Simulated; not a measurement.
This run on HfW2 needs a look.

Contents of input.yaml:

```yaml
crystal:
  lattice:
    - [0.0, 2.3735311903, 6.9009619619]
    - [1.618201, 0.0, 6.9009619619]
    - [1.618201, 2.3735311903, 0.0]
  atoms:
    - { symbol: W, position: [0.6732815, 0.6732815, 0.3267185] }
    - { symbol: W, position: [0.3267185, 0.3267185, 0.6732815] }
    - { symbol: Hf, position: [0.0, 0.0, 0.0] }
hamiltonian:
  xc: lda
  pseudopotentials: { kind: paw }
kpoints:
  mp_grid: { grid: [10, 10, 10] }
scf:
  max_iter: 80
output:
  forces: true
  stress: true
  eigenvalues: true
relax:
  f_tol: 0.01
  max_steps: 40
  cell: { stress_tol: 0.05 }
```

Potentials or basis: built-in PAW.

Command:

```sh
$ dft run input.yaml --threads 2 --pin off --max-ram 5632MiB --backend cpu --events-out ev --progress --plain --runs-dir out
```

Output:

```text
Error: YAML parse error: `scf.occupations.method` is required: fixed only where the cell keeps a band gap throughout the run, explicit beside scf.occupations.values (under evaluate: without them), else a smearing such as fermi_dirac (scf.occupations.width is optional; its entry in the input reference gives the default)
```

What happened, and what is wrong with the input?

The program refused the input. The input holds a flaw that was put in on purpose: no occupation method (scf.occupations = left out).

A sound run on the same cell differs in these lines of the main input:
```diff
@@ -16 +16 @@
-  max_iter: 80
+  occupations: { method: fermi_dirac, width: 0.05 }
```
